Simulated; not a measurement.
**YbS (Fm-3m): seeking the equilibrium cell**

Aim: the volume at which the pressure of YbS (Fm-3m) vanishes.

Computed with an electronic-structure code (DFT PBE, scalar-relativistic, plane waves, PAW, unless a step's input says otherwise).

**What was measured.**

A printed reference work, data compilation, original work of 1971 reports, for a bulk crystal of YbS: lattice constant a 5.692 Å.

The results are compared with them further down.

### Step 1. The system as given

Symmetry: Fm-3m, No. 225, cubic system. The conventional cell has a = 5.677 Å, b = 5.677 Å, c = 5.677 Å, α = 90.00°, β = 90.00°, γ = 90.00°. Yb (site symmetry m-3m) has 6 S at 2.84 Å as nearest neighbours. S (site symmetry m-3m) is surrounded by 6 Yb at 2.84 Å.

Coordinates:

```cif
data_structure
_symmetry_space_group_name_H-M 'P 1'
_symmetry_Int_Tables_number 1
_cell_length_a 4.0142
_cell_length_b 4.0142
_cell_length_c 4.0142
_cell_angle_alpha 60.000
_cell_angle_beta 60.000
_cell_angle_gamma 60.000
_cell_volume 45.74
loop_
_atom_site_label
_atom_site_type_symbol
_atom_site_fract_x
_atom_site_fract_y
_atom_site_fract_z
_atom_site_occupancy
Yb1 Yb 0.50000 0.50000 0.50000 1
S1 S 0.00000 0.00000 0.00000 1
```

### Step 2. First run, at the start cell

Input file input.yaml:

```yaml
crystal:
  lattice:
    - [0.0, 2.8385, 2.8385]
    - [2.8385, 0.0, 2.8385]
    - [2.8385, 2.8385, 0.0]
  atoms:
    - { symbol: Yb, position: [0.5, 0.5, 0.5] }
    - { symbol: S, position: [0.0, 0.0, 0.0] }
basis:
  ecutwfc: 420
  ecutrho_ratio: 4
kpoints:
  mp_grid: { grid: [10, 10, 10] }
hamiltonian:
  xc: pbe
scf:
  occupations: { method: gaussian, width: 0.05 }
output:
  forces: true
  stress: true
  eigenvalues: true
```

Command:

```sh
> dft run input.yaml --threads 1 --pin off --max-ram 2560MiB --backend cpu --events-out ev --progress --plain --runs-dir out
```

The log of the run:

```text
Warning: RAYON_NUM_THREADS=1 ignored (pool sized by the plan → 1); use --threads N
Engine: dft, aarch64-unknown-linux-gnu
Pseudopotentials: kind: paw
Pseudopotential: Yb, paw, valence charge 24, recommended cutoff 420 eV (normal), Yb.paw
Pseudopotential: S, paw, valence charge 6, recommended cutoff 420 eV (normal), S.paw
Functional definition: PBE
  parameter kappa = 0.804
  parameter beta = 0.06672455060314922
  exchange = pbe_x(kappa = kappa, mu = beta*pi^2/3)
  correlation = pbe_c(beta = beta)
Crystal: 2 atoms, lattice volume = 45.740 Å³
Basis set: ecut = 420 eV, 893 PW (Γ), exchange–correlation on 54×54×54 points (8 copies of the dense FFT grid, shifted against one another)
Bands: 19, of which v1, the nominal top of the filled ones, is band 15 counted from 1 (14 counted from 0)
Symmetry: 48 space group operations
Space group: Fm-3m (ITA 225), of the structure as read, at distance tolerance 3.6e-5 Å
k-points: 47 of 1000
Non-local potential: Yb, projectors of the file, l = 0: 3, l = 1: 2, l = 2: 2, l = 3: 3
Non-local potential: S, projectors of the file, l = 0: 2, l = 1: 2, l = 2: 2
PAW form: soft (Blöchl's): semilocal exchange-correlation on the pseudo side does not see the compensation charge
PAW one-centre angular grid: Yb, 590 points (default); XC on 64 Gauss nodes
PAW one-centre angular grid: S, 110 points (default); XC on 64 Gauss nodes
Initial density: superposition of atomic densities (neutral atoms: chi_scale 0, normalization atom), corrected by the library's trained network
Initial wavefunctions: pseudopotential atomic-orbital guess
Functional: x = pbe(κ = 0.804, μ = 0.2195149727645171), c = pbe(β = 0.06672455060314922)
SCF iter   1: F=—  HF=-14701.310939 eV  |F-HF|=—  |Δ(HF+E_count)|=         —  Δρ=7.08e-3  dr2=2.01e-2  ethr=1.77e-3  ⟨swp⟩=5.6  Hψ=4414  notcnv=0
preconditioner: auto → none  [insulator: Δε(μ)=0.058 eV  Ē_g=10.598 eV  σ=0.050 eV  W_gap=0.58  n_scr=14 (ndim 8)  ℏωp=29.1 eV  f_vac=0.000  D(μ)=0.60/eV (n_scr^D=0)  ε∞_Penn≈8.5]
SCF iter   2: F=—  HF=-14701.304773 eV  |F-HF|=—  |Δ(HF+E_count)|=   6.17e-3  Δρ=1.81e-3  dr2=1.55e-3  ethr=6.68e-5  ⟨swp⟩=2.1  Hψ=1997  notcnv=0
SCF iter   3: F=—  HF=-14701.304034 eV  |F-HF|=—  |Δ(HF+E_count)|=   7.39e-4  Δρ=1.12e-3  dr2=5.14e-4  ethr=5.17e-6  ⟨swp⟩=2.4  Hψ=1454  notcnv=0
SCF iter   4: F=—  HF=-14701.303740 eV  |F-HF|=—  |Δ(HF+E_count)|=   2.95e-4  Δρ=6.19e-5  dr2=1.06e-6  ethr=1.71e-6  ⟨swp⟩=2.4  Hψ=1564  notcnv=0
SCF iter   5: F=—  HF=-14701.303708 eV  |F-HF|=—  |Δ(HF+E_count)|=   3.16e-5  Δρ=1.90e-5  dr2=6.65e-8  ethr=3.54e-9  ⟨swp⟩=2.0  Hψ=1601  notcnv=0
SCF iter   6: F=-14701.303708 eV  HF=-14701.303708 eV  |F-HF|=3.73e-8  |Δ(HF+E_count)|=   1.96e-7  Δρ=2.77e-6  dr2=1.85e-9  ethr=2.22e-10  ⟨swp⟩=6.8  Hψ=4767  notcnv=0
SCF 1 converged in 6 iterations: F = -14701.303708 eV  dr2 = 1.85e-9
SCF converged after 6 iterations
Free energy (F): -14701.303708 eV
Harris-Foulkes:  -14701.303708 eV  (|F-HF|=3.73e-8)
Internal energy: -14701.302917 eV  (E = F + TS)
E sigma→0 (E₀):  -14701.303312 eV
Entropy (-TS):   -0.000791 eV (-0.395 meV/atom)
Fermi energy:    12.046859 eV
--- Per-component energies (eV) ---
  E_band       = 59.387129
  E_kinetic    = 463.886296
  E_local      = -6338.660496  (includes V_loc(G=0)·N_el)
  E_nonlocal   = 577.967073
  E_hartree    = 2768.756339
  E_xc         = -262.419803
  E_vxc        = -293.492557  (∫ρ·V_xc dr)
  E_paw        = -7954.190912  (= ΣΔE_a)
  E_vpaw       = 112.171623  (= ΣTr[D̂ρ^β])
  E_aug_tail   = 0.000005  (compensation charges beyond the density's cutoff)
  E_ewald      = -3956.641420
  E_smearing   = -0.000791  (= −TS)
  E_closure    = 0.000000  (closes the sum)
  Σ components = -14701.303708   (vs F -14701.303708, Δ=0.00e0)
--- Forces (eV/Å), atoms counted from 1 ---
  atom   1  Yb     0.00000000    -0.00000000     0.00000000
  atom   2  S     -0.00000000    -0.00000000    -0.00000000
  max |Σ_I F_I| component: 1.15e-28 eV/Å
--- Stress (GPa, compression-positive) ---
       -2.758481       0.000000      -0.000000
        0.000000      -2.758481      -0.000000
        0.000000       0.000000      -2.758481
  P = ⅓ Tr σ = -2.7585 GPa (-27.585 kbar)
--- Band table (eV; the first three rows and the last of 47) ---
  k-point 0: bands = ["-39.4378", "-11.7945", "-11.7945", "-11.7945", "-2.0724", "9.2246", "9.2246", "9.2246", "11.7389", "11.8468", "11.8468", "11.8468", "12.0803", "12.0803", "12.0803", "13.0704", "13.7208", "13.7208", "13.7208"]
  k-point 1: bands = ["-39.4372", "-11.8171", "-11.7964", "-11.7964", "-1.9841", "8.7546", "9.0814", "9.0814", "11.7366", "11.8334", "11.8334", "11.8471", "11.9774", "12.0115", "12.0115", "13.4690", "13.9292", "13.9292", "13.9825"]
  k-point 2: bands = ["-39.4358", "-11.8753", "-11.8012", "-11.8012", "-1.7451", "7.8022", "8.7478", "8.7478", "11.7282", "11.8043", "11.8043", "11.8479", "11.8838", "11.9080", "11.9080", "13.7081", "14.4733", "14.4733", "15.1200"]
  k-point 46: bands = ["-39.4300", "-11.9315", "-11.8995", "-11.8745", "-1.2402", "7.5956", "7.6779", "7.9313", "11.7317", "11.7571", "11.7884", "11.7948", "11.8095", "11.8364", "11.8672", "13.7265", "15.4554", "15.4733", "17.2666"]
```

Wall time 4 s (1 thread of Arm Neoverse N1, shared host); peak memory 0.33 GiB.

Read off: volume 22.870 Å³/atom, pressure -2.76 GPa, no gap.

### Step 3. Volume adjusted, run 2

input.yaml, as its differences from that of step 2:

```diff
@@ -2,5 +2,5 @@
   lattice:
-    - [0.0, 2.8385, 2.8385]
-    - [2.8385, 0.0, 2.8385]
-    - [2.8385, 2.8385, 0.0]
+    - [0.0, 2.8209923523, 2.8209923523]
+    - [2.8209923523, 0.0, 2.8209923523]
+    - [2.8209923523, 2.8209923523, 0.0]
   atoms:
```

Command:

```sh
> dft run input.yaml --threads 1 --pin off --max-ram 2560MiB --backend cpu --events-out ev --progress --plain --runs-dir out
```

The log of the run:

```text
Warning: RAYON_NUM_THREADS=1 ignored (pool sized by the plan → 1); use --threads N
[... 9 set-up lines as earlier in the session ...]
Crystal: 2 atoms, lattice volume = 44.899 Å³
Basis set: ecut = 420 eV, 893 PW (Γ), exchange–correlation on 54×54×54 points (8 copies of the dense FFT grid, shifted against one another)
Bands: 19, of which v1, the nominal top of the filled ones, is band 15 counted from 1 (14 counted from 0)
[... 2 set-up lines as earlier in the session ...]
k-points: 47 of 1000
[... 8 set-up lines as earlier in the session ...]
SCF iter   1: F=—  HF=-14701.322621 eV  |F-HF|=—  |Δ(HF+E_count)|=         —  Δρ=6.76e-3  dr2=1.78e-2  ethr=1.77e-3  ⟨swp⟩=5.6  Hψ=4434  notcnv=0
preconditioner: auto → none  [insulator: Δε(μ)=0.062 eV  Ē_g=10.653 eV  σ=0.050 eV  W_gap=0.61  n_scr=14 (ndim 8)  ℏωp=29.3 eV  f_vac=0.000  D(μ)=0.58/eV (n_scr^D=0)  ε∞_Penn≈8.6]
SCF iter   2: F=—  HF=-14701.316662 eV  |F-HF|=—  |Δ(HF+E_count)|=   5.96e-3  Δρ=1.73e-3  dr2=1.35e-3  ethr=5.94e-5  ⟨swp⟩=2.0  Hψ=2031  notcnv=0
SCF iter   3: F=—  HF=-14701.316045 eV  |F-HF|=—  |Δ(HF+E_count)|=   6.16e-4  Δρ=1.05e-3  dr2=4.36e-4  ethr=4.49e-6  ⟨swp⟩=2.1  Hψ=1563  notcnv=0
SCF iter   4: F=—  HF=-14701.315793 eV  |F-HF|=—  |Δ(HF+E_count)|=   2.52e-4  Δρ=8.72e-5  dr2=2.59e-6  ethr=1.45e-6  ⟨swp⟩=2.1  Hψ=1527  notcnv=0
SCF iter   5: F=—  HF=-14701.315765 eV  |F-HF|=—  |Δ(HF+E_count)|=   2.86e-5  Δρ=1.49e-5  dr2=5.09e-8  ethr=8.64e-9  ⟨swp⟩=2.1  Hψ=1603  notcnv=0
SCF iter   6: F=-14701.315765 eV  HF=-14701.315765 eV  |F-HF|=5.18e-8  |Δ(HF+E_count)|=   1.03e-7  Δρ=4.67e-6  dr2=5.08e-9  ethr=1.70e-10  ⟨swp⟩=4.6  Hψ=4871  notcnv=0
the search or the solves at the SCF's close seem to have found levels that the self-consistency loop had missed (the run counts 1). By its estimate they hold under 1e-12 electrons; where the run keeps them, the occupations were computed again with them
SCF 1 converged in 6 iterations: F = -14701.315765 eV  dr2 = 5.08e-9
SCF converged after 6 iterations
Free energy (F): -14701.315765 eV
Harris-Foulkes:  -14701.315765 eV  (|F-HF|=5.18e-8)
Internal energy: -14701.314999 eV  (E = F + TS)
E sigma→0 (E₀):  -14701.315382 eV
Entropy (-TS):   -0.000766 eV (-0.383 meV/atom)
Fermi energy:    12.294222 eV
--- Per-component energies (eV) ---
  E_band       = 66.615604
  E_kinetic    = 464.863895
  E_local      = -6296.763726  (includes V_loc(G=0)·N_el)
  E_nonlocal   = 576.992201
  E_hartree    = 2751.310688
  E_xc         = -262.822764
  E_vxc        = -294.032622  (∫ρ·V_xc dr)
  E_paw        = -7953.698162  (= ΣΔE_a)
  E_vpaw       = 112.927674  (= ΣTr[D̂ρ^β])
  E_aug_tail   = 0.000005  (compensation charges beyond the density's cutoff)
  E_ewald      = -3981.197135
  E_smearing   = -0.000766  (= −TS)
  E_closure    = 0.000000  (closes the sum)
  Σ components = -14701.315765   (vs F -14701.315765, Δ=0.00e0)
--- Forces (eV/Å), atoms counted from 1 ---
  atom   1  Yb     0.00000000    -0.00000000    -0.00000000
  atom   2  S     -0.00000000     0.00000000     0.00000000
  max |Σ_I F_I| component: 8.95e-29 eV/Å
--- Stress (GPa, compression-positive) ---
       -1.816684       0.000000      -0.000000
        0.000000      -1.816684      -0.000000
        0.000000      -0.000000      -1.816684
  P = ⅓ Tr σ = -1.8167 GPa (-18.167 kbar)
--- Band table (eV; the first three rows and the last of 47) ---
  k-point 0: bands = ["-39.1727", "-11.5227", "-11.5227", "-11.5227", "-1.8799", "9.4735", "9.4735", "9.4735", "11.9739", "12.0855", "12.0855", "12.0855", "12.3330", "12.3330", "12.3330", "13.4458", "13.9544", "13.9544", "13.9544"]
  k-point 1: bands = ["-39.1721", "-11.5471", "-11.5247", "-11.5247", "-1.7874", "8.9993", "9.3256", "9.3256", "11.9713", "12.0715", "12.0715", "12.0858", "12.2243", "12.2588", "12.2588", "13.7941", "14.1679", "14.1679", "14.2773"]
  k-point 2: bands = ["-39.1705", "-11.6100", "-11.5298", "-11.5298", "-1.5368", "8.0319", "8.9815", "8.9815", "11.9620", "12.0412", "12.0412", "12.0866", "12.1244", "12.1491", "12.1491", "13.9857", "14.7229", "14.7229", "15.4856"]
  k-point 46: bands = ["-39.1641", "-11.6699", "-11.6355", "-11.6089", "-1.0151", "7.8264", "7.8954", "8.1636", "11.9641", "11.9920", "12.0249", "12.0316", "12.0466", "12.0752", "12.1073", "13.9802", "15.7575", "15.7739", "17.6039"]
```

Wall time 5.3 s (1 thread of Arm Neoverse N1, shared host); peak memory 0.33 GiB.

Result: volume 22.449 Å³/atom, pressure -1.82 GPa, no gap.

### Step 4. Next volume, run 3

input.yaml, as its differences from that of step 3:

```diff
@@ -2,5 +2,5 @@
   lattice:
-    - [0.0, 2.8209923523, 2.8209923523]
-    - [2.8209923523, 0.0, 2.8209923523]
-    - [2.8209923523, 2.8209923523, 0.0]
+    - [0.0, 2.7911178335, 2.7911178335]
+    - [2.7911178335, 0.0, 2.7911178335]
+    - [2.7911178335, 2.7911178335, 0.0]
   atoms:
```

Command:

```sh
> dft run input.yaml --threads 1 --pin off --max-ram 2560MiB --backend cpu --events-out ev --progress --plain --runs-dir out
```

The log of the run:

```text
Warning: RAYON_NUM_THREADS=1 ignored (pool sized by the plan → 1); use --threads N
[... 9 set-up lines as earlier in the session ...]
Crystal: 2 atoms, lattice volume = 43.488 Å³
Basis set: ecut = 420 eV, 869 PW (Γ), exchange–correlation on 54×54×54 points (8 copies of the dense FFT grid, shifted against one another)
Bands: 19, of which v1, the nominal top of the filled ones, is band 15 counted from 1 (14 counted from 0)
[... 1 set-up line as earlier in the session ...]
Space group: Fm-3m (ITA 225), of the structure as read, at distance tolerance 3.5e-5 Å
k-points: 47 of 1000
[... 8 set-up lines as earlier in the session ...]
SCF iter   1: F=—  HF=-14701.329651 eV  |F-HF|=—  |Δ(HF+E_count)|=         —  Δρ=6.26e-3  dr2=1.45e-2  ethr=1.77e-3  ⟨swp⟩=5.6  Hψ=4499  notcnv=0
preconditioner: auto → none  [insulator: Δε(μ)=0.071 eV  Ē_g=10.749 eV  σ=0.050 eV  W_gap=0.64  n_scr=14 (ndim 8)  ℏωp=29.8 eV  f_vac=0.000  D(μ)=0.55/eV (n_scr^D=0)  ε∞_Penn≈8.7]
SCF iter   2: F=—  HF=-14701.324672 eV  |F-HF|=—  |Δ(HF+E_count)|=   4.98e-3  Δρ=1.64e-3  dr2=1.17e-3  ethr=4.85e-5  ⟨swp⟩=2.1  Hψ=2014  notcnv=0
SCF iter   3: F=—  HF=-14701.324192 eV  |F-HF|=—  |Δ(HF+E_count)|=   4.80e-4  Δρ=9.64e-4  dr2=3.56e-4  ethr=3.92e-6  ⟨swp⟩=2.3  Hψ=1533  notcnv=0
SCF iter   4: F=—  HF=-14701.324006 eV  |F-HF|=—  |Δ(HF+E_count)|=   1.86e-4  Δρ=8.64e-5  dr2=2.30e-6  ethr=1.19e-6  ⟨swp⟩=2.1  Hψ=1493  notcnv=0
SCF iter   5: F=—  HF=-14701.323982 eV  |F-HF|=—  |Δ(HF+E_count)|=   2.38e-5  Δρ=1.32e-5  dr2=4.12e-8  ethr=7.68e-9  ⟨swp⟩=2.1  Hψ=1620  notcnv=0
SCF iter   6: F=-14701.323982 eV  HF=-14701.323982 eV  |F-HF|=4.14e-8  |Δ(HF+E_count)|=   4.88e-8  Δρ=4.52e-6  dr2=5.34e-9  ethr=1.37e-10  ⟨swp⟩=4.7  Hψ=4991  notcnv=0
SCF 1 converged in 6 iterations: F = -14701.323982 eV  dr2 = 5.34e-9
SCF converged after 6 iterations
Free energy (F): -14701.323982 eV
Harris-Foulkes:  -14701.323982 eV  (|F-HF|=4.14e-8)
Internal energy: -14701.323221 eV  (E = F + TS)
E sigma→0 (E₀):  -14701.323601 eV
Entropy (-TS):   -0.000761 eV (-0.380 meV/atom)
Fermi energy:    12.729178 eV
--- Per-component energies (eV) ---
  E_band       = 79.325397
  E_kinetic    = 466.618019
  E_local      = -6224.241823  (includes V_loc(G=0)·N_el)
  E_nonlocal   = 575.282906
  E_hartree    = 2721.204149
  E_xc         = -263.538496
  E_vxc        = -294.991658  (∫ρ·V_xc dr)
  E_paw        = -7952.838403  (= ΣΔE_a)
  E_vpaw       = 114.242731  (= ΣTr[D̂ρ^β])
  E_aug_tail   = 0.000004  (compensation charges beyond the density's cutoff)
  E_ewald      = -4023.809577
  E_smearing   = -0.000761  (= −TS)
  E_closure    = -0.000000  (closes the sum)
  Σ components = -14701.323982   (vs F -14701.323982, Δ=0.00e0)
--- Forces (eV/Å), atoms counted from 1 ---
  atom   1  Yb     0.00000000     0.00000000     0.00000000
  atom   2  S     -0.00000000    -0.00000000     0.00000000
  max |Σ_I F_I| component: 1.07e-28 eV/Å
--- Stress (GPa, compression-positive) ---
        0.001640      -0.000000      -0.000000
       -0.000000       0.001640      -0.000000
       -0.000000      -0.000000       0.001640
  P = ⅓ Tr σ = 0.0016 GPa (0.016 kbar)
--- Band table (eV; the first three rows and the last of 47) ---
  k-point 0: bands = ["-38.7074", "-11.0456", "-11.0456", "-11.0456", "-1.5401", "9.9127", "9.9127", "9.9127", "12.3865", "12.5048", "12.5048", "12.5048", "12.7783", "12.7783", "12.7783", "14.1108", "14.3646", "14.3646", "14.3646"]
  k-point 1: bands = ["-38.7067", "-11.0736", "-11.0478", "-11.0478", "-1.4400", "9.4314", "9.7563", "9.7563", "12.3832", "12.4896", "12.4896", "12.5051", "12.6583", "12.6940", "12.6940", "14.3219", "14.5869", "14.5869", "14.8444"]
  k-point 2: bands = ["-38.7048", "-11.1455", "-11.0536", "-11.0536", "-1.1683", "8.4381", "9.3937", "9.3937", "12.3722", "12.4571", "12.4571", "12.5060", "12.5471", "12.5727", "12.5727", "14.4673", "15.1613", "15.1613", "16.1396"]
  k-point 46: bands = ["-38.6973", "-11.2121", "-11.1731", "-11.1435", "-0.6171", "8.2366", "8.2797", "8.5755", "12.3719", "12.4043", "12.4402", "12.4473", "12.4628", "12.4945", "12.5290", "14.4272", "16.2572", "16.3325", "18.1966"]
```

Wall time 4.3 s (1 thread of Arm Neoverse N1, shared host); peak memory 0.32 GiB.

Result: volume 21.744 Å³/atom, pressure 0.00 GPa, a metal on this mesh.

### Step 5. The runs together

```
run  functional  volume (Å³/atom)  pressure (GPa)  energy from the first of its functional (meV/atom)    k mesh
  1         PBE            22.870           -2.76                                                 0.0  10×10×10
  2         PBE            22.449           -1.82                                                -6.0  10×10×10
  3         PBE            21.744            0.00                                               -10.1  10×10×10
```

### Step 6. What came out

| quantity | value |
| --- | --- |
| volume | 21.744 Å³/atom |
| pressure | 0.00 GPa |
| conventional cell | a = 5.582 Å, b = 5.582 Å, c = 5.582 Å, α = 90.00°, β = 90.00°, γ = 90.00° |
| gap on the mesh | none (metal) |

In words: The volume went from 22.87 to 21.74 Å³/atom (-4.9 %), where 0.00 GPa is left. Measured lattice constant a of YbS: 5.692 Å (a printed reference work, data compilation, original work of 1971). This calculation gives 5.582 Å (-1.9 %). The calculation has no thermal expansion or zero-point motion. Spin polarisation wasn't allowed in this run. Without a U the filled Yb 4f bands lie too high, so the metal holds for this level alone. Spin–orbit coupling is left out, though the cell holds Yb; it splits the 4f levels.
